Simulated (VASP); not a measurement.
B2O3:

```xyz
10
Lattice="3.9087 -2.3092 0.0000 3.9087 2.3092 0.0000 0.0000 0.0000 4.1334" Properties=species:S:1:pos:R:3 pbc="T T T"
O     1.6352   -0.6018    1.7295
O     6.1821    0.6018    3.7962
O     1.6352    0.6018    3.7962
O     6.1821   -0.6018    1.7295
O     3.9087    1.1772    0.0008
O     3.9087   -1.1772    2.0675
B     6.5274    0.7364    2.3469
B     1.2899   -0.7364    0.2802
B     6.5274   -0.7364    0.2802
B     1.2899    0.7364    2.3469
```

The cell is a database's computed one.

A sound run:

```yaml
Program: VASP 6.6.1
Task: dielectric tensor
Functional: PBE
Potentials_or_basis: VASP PAW PBE potentials, release 64 (O, B)
Cutoff: 800 eV
k_mesh: 8 × 8 × 8
Occupations: gaussian, width 0.01 eV
Spin: no spin polarisation
```

It gives band gap on the k mesh 8.62 eV, indirect (least direct gap 8.90 eV).

What do these careless settings give instead: cutoff 400 eV in place of 800 eV; k mesh 2 × 2 × 2 in place of 8 × 8 × 8?

Band gap on the k mesh 8.68 eV, indirect (least direct gap 8.91 eV). The run converged, but these numbers show the error of the settings and aren't properties of the crystal.

Run times: of two timed runs behind this (inputs of 10 atoms), the shorter took 1.8 min of wall time and the longer 60 min, on one MPI rank of Intel Xeon Platinum 8259CL (Skylake/Cascade Lake). Launch command: `mpirun -np 1 vasp_std > vasp.out`. The hosts were shared with other jobs.
